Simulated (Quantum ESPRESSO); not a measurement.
Crystal: TaRu.

```xyz
2
Lattice="3.0530 0.0000 0.0000 0.0000 3.0530 0.0000 0.0000 0.0000 3.3890" Properties=species:S:1:pos:R:3 pbc="T T T"
Ta    1.5265    1.5265    1.6945
Ru    0.0000    0.0000    0.0000
```

- Program: Quantum ESPRESSO 7.5
- Task: single point
- Functional: PBEsol
- Potentials or basis: GBRV 1.5 PBEsol
- Cutoff: 762 eV
- Density cutoff: 6095 eV
- k mesh: 9 × 9 × 8
- Occupations: fermi-dirac, width 0.05 eV
- Spin: no spin polarisation

On this cell: pressure -5.3 GPa; largest force under 0.003 eV/Å; band gap on the k mesh none (metal or under the smearing width).

The same run follows on a disturbed copy (atoms moved at random, drawn with an rms of 0.05 Å):

```
CELL_PARAMETERS angstrom
3.05300 0.00000 0.00000
0.00000 3.05300 0.00000
0.00000 0.00000 3.38900
ATOMIC_POSITIONS crystal
Ta 0.50184 0.50885 0.48468
Ru 0.00102 0.99335 0.99641
```

Q: What does the disturbed cell give?

A: The energy (extrapolated to zero smearing) moves by +4.6 meV/atom; pressure -5.1 GPa; largest force 0.303 eV/Å; band gap on the k mesh none (metal or under the smearing width).

Forces in eV/Å, atoms in the order of the input:
```
Ta  -0.012 -0.235  0.191
Ru   0.012  0.235 -0.191
```

Stress tensor (GPa, compression positive):
```
-5.24  0.01  0.00
 0.01 -5.40 -0.03
 0.00 -0.03 -4.52
```

Of two timed runs behind this (PBEsol single point; inputs of 2 atoms), the shorter needed 22 s of wall time and the longer 64 s, on 2 MPI ranks of Arm Neoverse V2. Launch command of the longer: `OMP_NUM_THREADS=1 mpirun -n 2 pw.x -nk 2 -in pw.in > pw.out`. The hosts were shared, so the times are rough.
